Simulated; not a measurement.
**Two states of EuZn**

```xyz
4
Lattice="3.8123 0.0000 3.8123 0.0000 3.8123 0.0000 3.8123 0.0000 -3.8123" Properties=species:S:1:pos:R:3 pbc="T T T"
Eu    0.0000    0.0000    0.0000
Eu    3.8123    0.0000    0.0000
Zn    1.9062    1.9062   -1.9062
Zn    1.9062    1.9062    1.9062
```

Method: PBE; PAW, plane waves to 420 eV, 5×6×5 Γ-centred mesh, fermi-dirac occupations (width 0.1 eV), atoms fixed.

State A: Eu1 up, Eu2 up (collinear spin). State B: Eu1 down, Eu2 up (collinear spin).

Q: Which state is lower, and how do they differ?

A: State B is lower by 17.3 meV an atom at zero smearing; in free energy at this smearing B lies -15.3 meV an atom from A.

| state | free energy (meV/atom) | largest moment in a small sphere (μB) | net moment (μB/cell) | gap on mesh (eV) | pressure (GPa) | largest force (eV/Å) |
| --- | --- | --- | --- | --- | --- | --- |
| A | 15.3 | 6.78 | 14.00 | metal | -1.7 | 0.00 |
| B | 0.0 | 6.83 | 0.00 | metal | -1.8 | 0.00 |

Origin: a database entry at a rescaled volume. Caveats: f shells without a U or exact exchange are poorly placed.

Run times: of two timed runs behind this (inputs of 4 atoms), the shorter took 33 s of wall time and the longer 2.3 min, on one thread (processor not recorded). Launch command: `dft run input.yaml --threads 1 --pin off --max-ram 2560MiB --backend cpu --events-out ev --progress --plain --runs-dir out`. The program was a development build.
